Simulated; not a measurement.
# Sr3Ti2O7 — ¹⁷O NMR of the central transition

Cell: an entry of the Crystallography Open Database (COD), ions relaxed with PBE at fixed cell.

Space group I4/mmm (No. 139); a = 3.8990, c = 20.4000 Å.

| site | Wyckoff | site symmetry | x | y | z |
| --- | --- | --- | --- | --- | --- |
| Sr1 | 2b | 4/mmm | 0.0000 | 0.0000 | 0.5000 |
| Sr2 | 4e | 4mm | 0.0000 | 0.0000 | 0.3153 |
| Ti | 4e | 4mm | 0.0000 | 0.0000 | 0.0978 |
| O6 | 2a | 4/mmm | 0.0000 | 0.0000 | 0.0000 |
| O7 | 4e | 4mm | 0.0000 | 0.0000 | 0.1942 |
| O9 | 8g | 2mm. | 0.0000 | 0.5000 | 0.0963 |

One atom of each set is listed; the run and its k-mesh use a cell of 12 atoms with edges of 10.57, 10.57, 10.57 Å.

Method: Kohn–Sham DFT, PBE, plane waves and PAW, scalar-relativistic, 420 eV cutoff, Γ-centred 11×11×11 k-points, Fermi–Dirac smearing 0.02 eV.

¹⁷O has I = 5/2 and Q = -25.58 mb (Pyykkö 2018); at 7.05 T its Larmor frequency is ν₀ = 40.7 MHz. Only the quadrupole interaction is simulated: positions count from each site's isotropic chemical shift, and J coupling is left out, as are shift anisotropy and dipolar coupling, which fast spinning averages.

Problem. What does the ¹⁷O spectrum (fast magic-angle spinning) show for each site?

Solution. 

```json
{"site": "O6", "first shell": "2 Ti at 2.00 Å, angle 180°; also 4 Sr at 2.76 Å", "C_Q (MHz)": "-0.962", "η": "0.00", "P_Q (MHz)": "0.962", "δ_QIS (ppm)": "-3.35", "breadth (kHz)": "0.292"}
{"site": "O7", "first shell": "1 Ti at 1.97 Å; also 5 Sr at 2.47–2.76 Å", "C_Q (MHz)": "0.365", "η": "0.00", "P_Q (MHz)": "0.365", "δ_QIS (ppm)": "-0.482", "breadth (kHz)": "0.0421"}
{"site": "O9", "first shell": "2 Ti at 1.95 Å, angle 178°; also 4 Sr at 2.66–2.77 Å", "C_Q (MHz)": "-0.754", "η": "0.51", "P_Q (MHz)": "0.786", "δ_QIS (ppm)": "-2.24", "breadth (kHz)": "0.211"}
```

δ_QIS = −(ν_Q²/30ν₀²)[I(I+1) − 3/4](1 + η²/3) × 10⁶ ppm with ν_Q = 3|C_Q|/[2I(2I−1)]; it falls as 1/B₀² in ppm, and the breadth as 1/B₀ in kHz.

An axis of threefold or higher order runs through O6 and O7, so V_zz lies along it and η is zero. At O9 V_zz points along the line of its two bonds (within 1°).

Time and hardware: the run behind this (12 atoms in its input) took 2.1 min of wall time on 4 threads of Arm Neoverse V1, with a peak memory of 1.3 GiB. Launch command: `dft run input.yaml --threads 4 --pin off --max-ram 8192MiB --backend cpu --events-out ev --progress --plain --runs-dir out`. The host was shared with other jobs. The program was a development build.
